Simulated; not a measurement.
# Ti2GeC (P6_3/mmc): band structure with PBEsol

Aim: the band structure of Ti2GeC with PBEsol.

All numbers are computed with an electronic-structure code; they aren't measurements. Logs are shortened: lines on timing, memory, paths and dates and some standing lists are left out, and cuts for length are marked.

## Step 1: Starting point

Symmetry: P6_3/mmc, No. 194, hexagonal system. The conventional cell has a = 3.087 Å, b = 3.087 Å, c = 12.916 Å, α = 90.00°, β = 90.00°, γ = 120.00°. Around Ge (site symmetry -6m2) lie 6 Ti at 2.74 Å and 6 Ge at 3.09 Å. Ti (site symmetry 3m) is surrounded by 3 C at 2.12 Å. Around C (site symmetry -3m) lie 6 Ti at 2.12 Å.

The cell is a database's computed one.

## Step 2: Band structure, PBEsol

Contents of input.yaml:

```yaml
crystal:
  lattice:
    - [3.0872933698, 0.0, 0.0]
    - [-1.5436466849, 2.6736744872, 0.0]
    - [0.0, 0.0, 12.91561085]
  atoms:
    - { symbol: Ge, position: [0.3333333333, 0.6666666667, 0.75] }
    - { symbol: Ge, position: [0.6666666667, 0.3333333333, 0.25] }
    - { symbol: Ti, position: [0.6666666667, 0.3333333333, 0.91065908] }
    - { symbol: Ti, position: [0.3333333333, 0.6666666667, 0.08934092] }
    - { symbol: Ti, position: [0.3333333333, 0.6666666667, 0.41065908] }
    - { symbol: Ti, position: [0.6666666667, 0.3333333333, 0.58934092] }
    - { symbol: C, position: [0.0, 0.0, 0.0] }
    - { symbol: C, position: [0.0, 0.0, 0.5] }
hamiltonian:
  xc: pbesol
  pseudopotentials: { kind: paw }
kpoints:
  mp_grid: { grid: [10, 10, 2] }
  band_path:
    path:
      - [[0.0, 0.0, 0.0], [0.5, 0.0, 0.0], [0.3333333333, 0.3333333333, 0.0], [0.0, 0.0, 0.0], [0.0, 0.0, 0.5], [0.5, 0.0, 0.5], [0.3333333333, 0.3333333333, 0.5], [0.0, 0.0, 0.5]]
      - [[0.5, 0.0, 0.5], [0.5, 0.0, 0.0]]
      - [[0.3333333333, 0.3333333333, 0.0], [0.3333333333, 0.3333333333, 0.5]]
    npoints: 10
scf:
  occupations: { method: fermi_dirac, width: 0.05 }
  n_extra_bands: 20
output:
  forces: true
  stress: true
  eigenvalues: true
  fatbands: true
```

Potentials or basis: built-in PAW.

Started as:

```bash
$ dft run input.yaml --threads 4 --pin off --max-ram 11264MiB --backend cpu --events-out ev --progress --plain --runs-dir out
```

Output:

```text
Warning: RAYON_NUM_THREADS=4 ignored (pool sized by the plan → 4); use --threads N
scf.n_extra_bands = 20 over 42 filled bands (N_el = 84.0): the run solves 62 bands
Engine: dft, x86_64-unknown-linux-gnu
Pseudopotentials: kind: paw
Pseudopotential: Ge, paw, valence charge 14, recommended cutoff 420 eV (normal), Ge.paw
Pseudopotential: Ti, paw, valence charge 12, recommended cutoff 420 eV (normal), Ti.paw
Pseudopotential: C, paw, valence charge 4, recommended cutoff 420 eV (normal), C.paw
Functional definition: PBEsol
  exchange = pbesol_x
  correlation = pbesol_c
Crystal: 8 atoms, lattice volume = 106.611 Å³
Basis set: ecut = 420 eV, 2059 PW (Γ), exchange–correlation on 48×48×180 points (8 copies of the dense FFT grid, shifted against one another)
Bands: 62, of which v1, the nominal top of the filled ones, is band 42 counted from 1 (41 counted from 0)
Symmetry: 24 space group operations
Space group: P63/mmc (ITA 194), of the structure as read, at distance tolerance 4.7e-5 Å
k-points: 28 of 200
Non-local potential: Ge, projectors of the file, l = 0: 2, l = 1: 2, l = 2: 3, l = 3: 1
Non-local potential: Ti, projectors of the file, l = 0: 3, l = 1: 2, l = 2: 3, l = 3: 1
Non-local potential: C, projectors of the file, l = 0: 2, l = 1: 2, l = 2: 1
PAW form: soft (Blöchl's): semilocal exchange-correlation on the pseudo side does not see the compensation charge
PAW frozen core: Ge, regenerated for the run's functional, and the local potential with it (the file was generated under x = pbe(κ = 0.804, μ = 0.2195149727645171), c = pbe(β = 0.06672455060314922))
PAW frozen core: Ti, regenerated for the run's functional, and the local potential with it (the file was generated under x = pbe(κ = 0.804, μ = 0.2195149727645171), c = pbe(β = 0.06672455060314922))
PAW frozen core: C, regenerated for the run's functional, and the local potential with it (the file was generated under x = pbe(κ = 0.804, μ = 0.2195149727645171), c = pbe(β = 0.06672455060314922))
PAW one-centre angular grid: Ge, 590 points (default); XC on 64 Gauss nodes
PAW one-centre angular grid: Ti, 590 points (default); XC on 64 Gauss nodes
PAW one-centre angular grid: C, 110 points (default); XC on 64 Gauss nodes
Initial density: superposition of atomic densities (neutral atoms: chi_scale 0, normalization atom), corrected by the library's trained network
Initial wavefunctions: pseudopotential atomic-orbital guess
Functional: x = pbesol(κ = 0.804, μ = 0.12345679012345678), c = pbesol(β = 0.046)
SCF iter   1: F=—  HF=-18903.208638 eV  |F-HF|=—  |Δ(HF+E_count)|=         —  Δρ=5.32e-3  dr2=2.86e-2  ethr=1.77e-3  ⟨swp⟩=5.1  Hψ=5401  notcnv=0  defer=42
preconditioner: auto → Kerker (q_TF=auto, 2.622 Å⁻¹)  [metal: Δε(μ)=0.028 eV  Ē_g=15.312 eV  σ=0.050 eV  W_gap=0.14  n_scr=40 (ndim 8)  ℏωp=25.9 eV  f_vac=0.000  D(μ)=3.52/eV (n_scr^D=28)]
SCF iter   2: F=—  HF=-18903.201714 eV  |F-HF|=—  |Δ(HF+E_count)|=   6.92e-3  Δρ=2.84e-3  dr2=1.13e-2  ethr=3.41e-5  ⟨swp⟩=3.0  Hψ=2997  notcnv=0  defer=277
SCF iter   3: F=—  HF=-18903.199045 eV  |F-HF|=—  |Δ(HF+E_count)|=   2.67e-3  Δρ=7.65e-4  dr2=2.27e-3  ethr=1.35e-5  ⟨swp⟩=2.0  Hψ=1883  notcnv=0  defer=277
SCF iter   4: F=—  HF=-18903.198611 eV  |F-HF|=—  |Δ(HF+E_count)|=   4.34e-4  Δρ=2.99e-4  dr2=5.35e-4  ethr=2.70e-6  ⟨swp⟩=2.0  Hψ=2048  notcnv=0  defer=277
SCF iter   5: F=—  HF=-18903.198496 eV  |F-HF|=—  |Δ(HF+E_count)|=   1.14e-4  Δρ=9.08e-5  dr2=4.52e-5  ethr=6.37e-7  ⟨swp⟩=2.1  Hψ=2157  notcnv=0  defer=277
SCF iter   6: F=—  HF=-18903.198424 eV  |F-HF|=—  |Δ(HF+E_count)|=   7.25e-5  Δρ=2.73e-5  dr2=9.10e-7  ethr=5.38e-8  ⟨swp⟩=2.0  Hψ=1780  notcnv=0  defer=277
SCF iter   7: F=-18903.198423 eV  HF=-18903.198424 eV  |F-HF|=4.54e-8  |Δ(HF+E_count)|=   1.73e-7  Δρ=4.42e-6  dr2=5.84e-8  ethr=1.19e-10  ⟨swp⟩=7.1  Hψ=6714  notcnv=0
SCF 1 converged in 7 iterations: F = -18903.198423 eV  dr2 = 5.84e-8
NSCF: frozen V_eff on 93 k-points
SCF converged after 7 iterations
Free energy (F): -18903.198423 eV
Harris-Foulkes:  -18903.198424 eV  (|F-HF|=4.54e-8)
Internal energy: -18903.169957 eV  (E = F + TS)
E sigma→0 (E₀):  -18903.184190 eV
Entropy (-TS):   -0.028466 eV (-3.558 meV/atom)
Fermi energy:    14.015302 eV
--- Per-component energies (eV) ---
  E_band       = -694.998039
  E_kinetic    = 1496.108319
  E_local      = -7264.227073  (includes V_loc(G=0)·N_el)
  E_nonlocal   = 923.632602
  E_hartree    = 3104.061832
  E_xc         = -639.387784
  E_vxc        = -743.772256  (∫ρ·V_xc dr)
  E_paw        = -8234.405845  (= ΣΔE_a)
  E_vpaw       = -1314.861239  (= ΣTr[D̂ρ^β])
  E_aug_tail   = 0.001387  (compensation charges beyond the density's cutoff)
  E_ewald      = -8291.389007
  E_core_change = 2.435611  (= ΣΔE_core)
  E_smearing   = -0.028466  (= −TS)
  E_closure    = 0.000000  (closes the sum)
  Σ components = -18903.198423   (vs F -18903.198423, Δ=0.00e0)
--- Forces (eV/Å), atoms counted from 1 ---
  atom   1  Ge     0.00000000     0.00000000     0.00000000
  atom   2  Ge    -0.00000000     0.00000000    -0.00000000
  atom   3  Ti     0.00000000    -0.00000000     0.27257830
  atom   4  Ti    -0.00000000    -0.00000000    -0.27257830
  atom   5  Ti     0.00000000    -0.00000000     0.27257830
  atom   6  Ti    -0.00000000     0.00000000    -0.27257830
  atom   7  C     -0.00000000     0.00000000     0.00000000
  atom   8  C     -0.00000000     0.00000000     0.00000000
  max |Σ_I F_I| component: 7.40e-17 eV/Å
--- Stress (GPa, compression-positive) ---
       -4.869226       0.000000       0.000000
        0.000000      -4.869226       0.000000
        0.000000       0.000000      -3.165770
  P = ⅓ Tr σ = -4.3014 GPa (-43.014 kbar)
--- Band table (eV; the first three rows and the last of 28) ---
  k-point 0: bands = ["-42.5710", "-42.5707", "-42.5045", "-42.5042", "-19.1894", "-19.1803", "-18.8263", "-18.8164", "-18.7676", "-18.7676", "-18.7675", "-18.7675", "-18.7200", "-18.7200", "-18.7198", "-18.7198", "-10.4232", "-10.4232", "-10.4232", "-10.4232", "-10.2971", "-10.2971", "-10.2971", "-10.2971", "-10.2966", "-10.2965", "1.9498", "2.6381", "2.7777", "3.8103", "7.9916", "9.2670", "10.6908", "11.4185", "11.4185", "11.4585", "11.4585", "12.1828", "14.0368", "14.4897", "14.5111", "14.5111", "14.5693", "14.5693", "15.2320", "15.2320", "15.4849", "15.4849", "16.2124", "16.2124", "16.3074", "16.3074", "17.6205", "17.8367", "19.0506", "19.0506", "19.6678", "19.9597", "19.9597", "21.2647", "21.2647", "21.4239"]
  k-point 1: bands = ["-42.5709", "-42.5709", "-42.5044", "-42.5044", "-19.1849", "-19.1849", "-18.8213", "-18.8213", "-18.7675", "-18.7675", "-18.7675", "-18.7675", "-18.7199", "-18.7199", "-18.7199", "-18.7199", "-10.4232", "-10.4232", "-10.4232", "-10.4232", "-10.2971", "-10.2971", "-10.2971", "-10.2971", "-10.2966", "-10.2966", "2.1502", "2.1502", "3.4247", "3.4247", "8.5217", "8.5217", "11.4381", "11.4381", "11.4381", "11.4381", "11.5144", "11.5144", "14.3053", "14.3053", "14.5406", "14.5406", "14.5406", "14.5406", "15.3501", "15.3501", "15.3501", "15.3501", "16.2626", "16.2626", "16.2626", "16.2626", "17.7168", "17.7168", "19.4359", "19.4359", "19.4359", "19.4359", "20.3045", "20.3045", "21.7442", "21.7442"]
  k-point 2: bands = ["-42.5654", "-42.5651", "-42.5017", "-42.5015", "-19.1795", "-19.1710", "-18.8474", "-18.8402", "-18.7832", "-18.7808", "-18.7796", "-18.7794", "-18.7482", "-18.7476", "-18.7231", "-18.7230", "-10.4242", "-10.4242", "-10.4167", "-10.4167", "-10.3003", "-10.3002", "-10.2978", "-10.2978", "-10.2926", "-10.2925", "2.1453", "2.7728", "2.9703", "3.9001", "8.2195", "9.4502", "10.3697", "11.1796", "11.4517", "11.4869", "11.6372", "12.1585", "13.9994", "14.1612", "14.2722", "14.5729", "14.6199", "14.6982", "14.8234", "15.1115", "15.3892", "15.4361", "16.2462", "16.2576", "16.3885", "16.3901", "17.8410", "18.1838", "18.4790", "19.0377", "19.7750", "19.9353", "19.9760", "19.9887", "20.8339", "21.0147"]
  k-point 27: bands = ["-42.4928", "-42.4928", "-42.4843", "-42.4843", "-19.1004", "-19.1004", "-19.0667", "-19.0667", "-19.0347", "-19.0347", "-18.9091", "-18.9091", "-18.8449", "-18.8449", "-18.8256", "-18.8256", "-10.4013", "-10.4013", "-10.3820", "-10.3820", "-10.3231", "-10.3231", "-10.3162", "-10.3162", "-10.2512", "-10.2512", "4.2013", "4.2013", "6.9655", "6.9655", "9.6270", "9.6270", "10.1405", "10.1405", "10.4438", "10.4438", "11.2520", "11.2520", "11.6022", "11.6022", "11.8903", "11.8903", "14.0566", "14.0566", "14.9627", "14.9627", "16.1122", "16.1122", "16.4065", "16.4065", "16.6770", "16.6770", "17.1433", "17.1433", "18.0583", "18.0583", "18.5093", "18.5093", "19.0834", "19.0834", "20.0451", "20.0451"]
```

It took 8 s on 4 threads of AMD EPYC 7R43 (Zen 3), shared host; peak memory 0.7 GiB.

Results:

```
Free energy            : -18903.1984 eV
Pressure               : -4.3 GPa
Largest force          : 0.273 eV/Å
Band gap on the k mesh : none (metal or under the smearing width)
```

Forces in eV/Å, atoms in the order of the input:
```
Ge   0.000  0.000  0.000
Ge   0.000  0.000  0.000
Ti   0.000  0.000  0.273
Ti   0.000  0.000 -0.273
Ti   0.000  0.000  0.273
Ti   0.000  0.000 -0.273
C    0.000  0.000  0.000
C    0.000  0.000  0.000
```

Levels at the corners of the path, in eV from the Fermi level:
```tsv
point	band 39	band 40	band 41	band 42	band 43	band 44	band 45	band 46
Γ	0.02	0.47	0.50	0.50	0.55	0.55	1.22	1.22
M	-2.24	-2.05	-1.63	-1.50	0.95	1.63	1.99	2.05
K	-2.77	-2.29	-2.14	-2.14	-0.46	0.68	1.08	1.08
Γ	0.02	0.47	0.50	0.50	0.55	0.55	1.22	1.22
A	0.29	0.29	0.53	0.53	0.53	0.53	1.33	1.33
L	-2.14	-2.14	-1.56	-1.56	1.27	1.27	1.88	1.88
H	-2.60	-2.60	-2.12	-2.12	0.04	0.04	1.03	1.03
A	0.29	0.29	0.53	0.53	0.53	0.53	1.33	1.33
L	-2.14	-2.14	-1.56	-1.56	1.27	1.27	1.88	1.88
M	-2.24	-2.05	-1.63	-1.50	0.95	1.63	1.99	2.05
K	-2.77	-2.29	-2.14	-2.14	-0.46	0.68	1.08	1.08
H	-2.60	-2.60	-2.12	-2.12	0.04	0.04	1.03	1.03
```

Caveat: the PAW data sets come from PBE, with cores solved anew for the run's functional, which leaves a small shift of forces and pressure.

## Step 3: For comparison

An earlier run on the cell as given: functional PBEsol; potentials or basis built-in PAW; cutoff 420 eV (not typed: the program's choice for these potentials); k mesh 10 × 10 × 2; occupations fermi-dirac, width 0.05 eV; no spin polarisation.

- Pressure: -4.3 GPa
- Largest force: 0.272 eV/Å
- Band gap on the k mesh: none (metal or under the smearing width)
